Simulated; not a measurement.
# Na₂SO₄: Na-23 nuclear quadrupole resonance

Cell: a COD entry, ions relaxed with PBE at fixed cell.

```cif
data_Na2SO4
_symmetry_space_group_name_H-M 'Fddd:1'
_symmetry_Int_Tables_number 70
_cell_length_a 5.8500
_cell_length_b 9.7500
_cell_length_c 12.2900
_cell_angle_alpha 90.000
_cell_angle_beta 90.000
_cell_angle_gamma 90.000
loop_
_atom_site_label
_atom_site_type_symbol
_atom_site_symmetry_multiplicity
_atom_site_Wyckoff_symbol
_atom_site_fract_x
_atom_site_fract_y
_atom_site_fract_z
Na Na 16 f 0.5000 0.6842 0.5000
S S 8 a 0.0000 0.0000 0.0000
O O 32 h 0.8524 0.9094 0.9313
```

One atom of each set is listed; the run and its k-mesh use a cell of 14 atoms with edges of 7.84, 6.81, 5.69 Å.

All values are calculated (DFT, PBE, plane waves and PAW (field gradients read without the response of the frozen cores, which leaves them typically 4 to 6 % off), scalar-relativistic, 420 eV cutoff, Γ-centred 5×5×5 k-points, Fermi–Dirac smearing 0.02 eV), not measured.

Na-23: I = 3/2, Q = 104.0 mb (year-2017 value). Static lattice, zero field.

(1) At which frequencies do the Na-23 NQR lines lie?

## Answers

(1) For I = 3/2 there is one line, ν = (|C_Q|/2)(1 + η²/3)^½.

```
site  atoms  V_zz (10²¹ V/m²)  C_Q (MHz)     η  line frequencies (MHz)
  Na      4             -1.13      -2.83  0.62                    1.50
```

The run behind this (14 atoms in its input) took 18 s of wall time on one thread of AMD EPYC 9R45 (Zen 5), with a peak memory of 0.64 GiB. The command was `dft run input.yaml --threads 1 --pin off --max-ram 3072MiB --backend cpu --events-out ev --progress --plain --runs-dir out`. The host was shared, so the time is rough. The program was a development build.
